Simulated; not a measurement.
## GdSn₃: frozen-core PAW against all-electron methods

```xyz
4
Lattice="4.6700 0.0000 0.0000 0.0000 4.6700 0.0000 0.0000 0.0000 4.6700" Properties=species:S:1:pos:R:3 pbc="T T T"
Gd    0.0000    0.0000    0.0000
Sn    0.0000    2.3350    2.3350
Sn    2.3350    0.0000    2.3350
Sn    2.3350    2.3350    0.0000
```

Atoms are numbered in the order listed.

The cell is COD entry 1523859, as deposited and not checked against the literature; nothing was relaxed.

Where the f shell is localised, expect the real compound to differ from this run without U.

Other magnetic orders may lie lower; this is the state that the run reached.

Spin–orbit coupling is left out, though it moves levels of the heavy atoms by tenths of an eV or more.

Levels of theory: DFT, PBE, PAW with the program's default frozen-core files, scalar-relativistic; DFT, PBE, all-electron PAW with datasets made for the crystal, scalar-relativistic; DFT, PBE, all-electron LAPW, scalar-relativistic.

For PAW: a Γ-centred 9×9×9 k mesh, Fermi–Dirac smearing of 0.05 eV, cutoff 420 eV, spin-polarised from start moments Gd1 7 μB. The crystal-made all-electron datasets (AE datasets) take a cutoff of 260 eV at this cell. LAPW targets a basis error of 1 meV/atom. The runs share mesh, smearing and spin set-up. Plane-wave (PAW) pressures include the program's estimate of the Pulay term.

Stress and pressure are positive in compression.

Levels count from the Fermi level.

| quantity | PAW | AE datasets | LAPW |
| --- | --- | --- | --- |
| pressure (GPa) | 2.46 | 2.46 | 2.46 |
| moment of the cell (μB) | 6.766 | 6.763 | 6.763 |
| highest filled spin-up level at Γ (eV) | -2.947 | -2.946 | -2.946 |
| lowest empty spin-up level at Γ (eV) | 1.263 | 1.267 | 1.267 |
| highest filled spin-up level at X (eV) | -0.143 | -0.143 | -0.143 |
| lowest empty spin-up level at X (eV) | 0.042 | 0.043 | 0.043 |
| highest filled spin-up level at R (eV) | -3.513 | -3.514 | -3.514 |
| lowest empty spin-up level at R (eV) | 0.831 | 0.831 | 0.831 |

PAW's pressure differs from the LAPW value by about 0.01 GPa or less.

Timing: 3 timed runs behind this (inputs of 4 atoms) took 23 s to 12 min of wall time each, on one thread (processor not recorded). The program was a development build.
